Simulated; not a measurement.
Crystal: CaSi2.

```
Ca Si
1.0
     3.85000    0.00000    0.00000
    -1.92500    3.33420    0.00000
     0.00000    0.00000    5.20000
Ca Si
1 2
Direct
  0.00000 0.00000 0.00000
  0.66667 0.33333 0.60000
  0.33333 0.66667 0.40000
```

Measurements of this composition are mostly on another form, of space group No. 166.

| Item | Value |
| --- | --- |
| Program | unnamed code |
| Task | relaxation of cell and atoms |
| Functional | PBE |
| Dispersion | D4 |
| Potentials or basis | built-in PAW |
| Cutoff | 420 eV (not typed: the program's choice for these potentials) |
| k mesh | 8 × 8 × 5 |
| Occupations | fermi-dirac, width 0.05 eV |
| Spin | no spin polarisation |

At the start: volume 22.25 Å³/atom.

**Question.** How do energy, volume and symmetry change on relaxing?

**Answer.** It ends after 6 steps and the volume is 20.85 Å³/atom (-6.3 %); space group P-3m1 (No. 164, to 0.05 Å).

The path:
```
step  energy change (eV)  largest force (eV/Å)  volume (Å³)
   1              0.0000                0.8437        66.75
   2             -0.1196                0.0919        65.09
   3             -0.1313                0.0925        61.05
   4             -0.1388                0.0221        62.62
   5             -0.1389                0.0071        62.55
   6             -0.1387                0.0070        62.55
```

Final structure:
```cif
data_structure
_symmetry_space_group_name_H-M 'P 1'
_symmetry_Int_Tables_number 1
_cell_length_a 3.8679
_cell_length_b 3.8679
_cell_length_c 4.8276
_cell_angle_alpha 90.000
_cell_angle_beta 90.000
_cell_angle_gamma 120.000
_cell_volume 62.55
loop_
_atom_site_label
_atom_site_type_symbol
_atom_site_fract_x
_atom_site_fract_y
_atom_site_fract_z
_atom_site_occupancy
Ca1 Ca 0.00000 0.00000 0.00000 1
Si1 Si 0.66667 0.33333 0.58654 1
Si2 Si 0.33333 0.66667 0.41346 1
```

Caveat: the plane-wave basis is chosen anew once the cell has moved, so the energies of steps on either side of that aren't comparable.

Cost: the PBE+D4 cell relaxation behind this (3 atoms in its input) took 5 s on 2 threads of Intel Xeon Platinum 8488C (Sapphire Rapids), with a peak memory of 0.41 GiB. The command was `dft run input.yaml --threads 2 --pin off --max-ram 5632MiB --backend cpu --events-out ev --progress --plain --runs-dir out`. The host was shared, and the program was a development build.
